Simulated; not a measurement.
**Fe-57 Mössbauer parameters in LiFePO4**

Cell: an entry of the Crystallography Open Database (COD) whose atoms were relaxed with PBE, the cell held.

Space group Pnma (No. 62); a = 10.0860, b = 5.9390, c = 4.7870 Å.

```
site  Wyckoff  site symmetry       x       y       z
  Li       4a             -1  0.0000  0.0000  0.0000
  Fe       4c            .m.  0.2794  0.7500  0.0281
   P       4c            .m.  0.0931  0.7500  0.5836
 O13       4c            .m.  0.0922  0.7500  0.2629
 O17       4c            .m.  0.4523  0.7500  0.7843
 O21       8d              1  0.1669  0.9571  0.7161
```

One atom of each set is listed.

All values are calculated (DFT, PBE, plane waves and PAW, scalar-relativistic, collinear spin, 420 eV cutoff, Γ-centred 4×6×7 k-points, Fermi–Dirac smearing 0.05 eV), not measured. Start moments as typed (μB): 4 on each Fe, none on the rest.

Isomer shifts (against α-Fe) follow from the electron density at the nucleus, δ = α(ρ − ρ₀), with α = -0.366 mm s⁻¹ a₀³ and ρ₀ = 14904.00 a₀⁻³ from a line fitted to 10 measured compounds at this level of theory (rms miss 0.11 mm/s). ΔE_Q = ½eQV_zz(1 + η²/3)^½ with Q = 0.160 b for the 14.4 keV state. B_c is the Fermi-contact field along the atom's own moment; orbital and dipolar fields are not included.

Problem. Give the isomer shift and quadrupole splitting and contact field of each Fe site.

Solution. 

```csv
site,atoms,first shell,ρ − ρ₀ (a₀⁻³),δ (mm/s),ΔE_Q (mm/s),η,|m| (μB),B_c (T)
Fe,4,6 O at 2.03–2.24 Å,-3.54,1.30,2.45,0.34,3.32,-29.0
```

The shift of Fe is typical of high-spin Fe(II).

At this cell the principal stresses reach 5 GPa in size with PBE, which can matter for small gradients. Runs of this kind can end above the lowest electronic state. With a gap of 0.4 eV under a smearing of 0.05 eV the band edges are partly filled, so small gradients can hang on the smearing and the k-mesh. With these PAW files V_zz is typically within 2 to 3 % of all-electron values, but misses above 10 % occur on Fe. The database positions were far from equilibrium, so the relaxed structure may not be the compound's real one. Measured LiFePO4 orders antiferromagnetically, but in this run all moments are parallel, as the start or the cell imposes: fields and spin densities carried over to other atoms belong to this order alone, and gaps, moments and gradients can differ too. Semilocal functionals underestimate the core's spin polarisation, so contact fields of ionic iron come out too small in magnitude.

Run time: the run behind this (28 atoms in its input) took 5.8 min (wall time) on 4 threads of Intel Xeon 6975P-C (Granite Rapids), with a peak memory of 3.3 GiB. Launch command: `dft run input.yaml --threads 4 --pin off --max-ram 8192MiB --backend cpu --events-out ev --progress --plain --runs-dir out`. The host was shared, so the time is rough. The program was a development build.
